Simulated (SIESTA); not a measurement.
A run of SIESTA 5.4.2:

Contents of HfTe2.fdf:

```
SystemName                      HfTe2
SystemLabel                     HfTe2
NumberOfSpecies                 2
NumberOfAtoms                   6
%block ChemicalSpeciesLabel
  1  52 Te
  2  72 Hf
%endblock ChemicalSpeciesLabel

UseStructFile                   true

%block kgrid.MonkhorstPack
    6   0   0  0.0
    0   6   0  0.0
    0   0   1  0.0
%endblock kgrid.MonkhorstPack
XC.Functional                   GGA
XC.Authors                      PBE
PAO.BasisSize                   DZP
PAO.EnergyShift                 0.003 Ry
Mesh.Cutoff                     800 Ry
OccupationFunction              FD
ElectronicTemperature           0.05 eV
Slab.DipoleCorrection           vacuum
MaxSCFIterations                120
SCF.MustConverge                false
SCF.Mixer.Method                Pulay
SCF.Mixer.Weight                0.25
SCF.Mixer.History               8
SCF.DM.Tolerance                5.0e-05
SCF.H.Tolerance                 1.0e-03 eV
WriteForces                     true
Charge.Mulliken                 end
MD.TypeOfRun                    Broyden
MD.Steps                        40
MD.MaxForceTol                  0.02 eV/Ang
MD.MaxDispl                     0.1 Ang
WriteCoorStep                   true
AtomCoorFormatOut               Fractional
%block Geometry.Constraints
  atom [1 2 3]
%endblock Geometry.Constraints
%block PAO.Basis
  Te 4
  n=5 0 2
    5.635 0.000
  n=5 1 2
    7.297 0.000
  n=4 2 2
    3.260 0.000
  n=5 2 1
    7.297
  Hf 5
  n=5 0 2
    3.241 0.000
  n=6 0 2
    8.163 0.000
  n=5 1 2
    3.929 0.000
  n=6 1 1
    8.163
  n=5 2 2
    7.906 0.000
%endblock PAO.Basis
```

The input HfTe2.STRUCT_IN:

```
   3.9924001523     0.0000000000     0.0000000000
  -1.9962000761     3.4575199540     0.0000000000
   0.0000000000     0.0000000000    25.5105784484
6
1  52    0.6666666700     0.3333333400     0.2939956856
2  72    0.0000000000     0.0000000000     0.3621677136
1  52    0.3333333300     0.6666666600     0.4303397416
1  52    0.6666666700     0.3333333400     0.5696602584
2  72    0.0000000000     0.0000000000     0.6378322864
1  52    0.3333333300     0.6666666600     0.7060043144
```

Potentials or basis: PseudoDojo 0.4 standard (PBE files), DZP (energy shift 0.003 Ry; two zetas on semicore shells).

Command:

```sh
$ siesta HfTe2.fdf > HfTe2.out 2>&1
```

Hardware: 1 thread of Arm Neoverse V1 (shared host).

Task: How long does it take, and how much memory?

Result: Wall time 5.5 min on 1 thread of Arm Neoverse V1, with other jobs on the host, peak memory 0.68 GiB. Counts: scf iterations 35, k points 22, bands 138, ion steps 3.
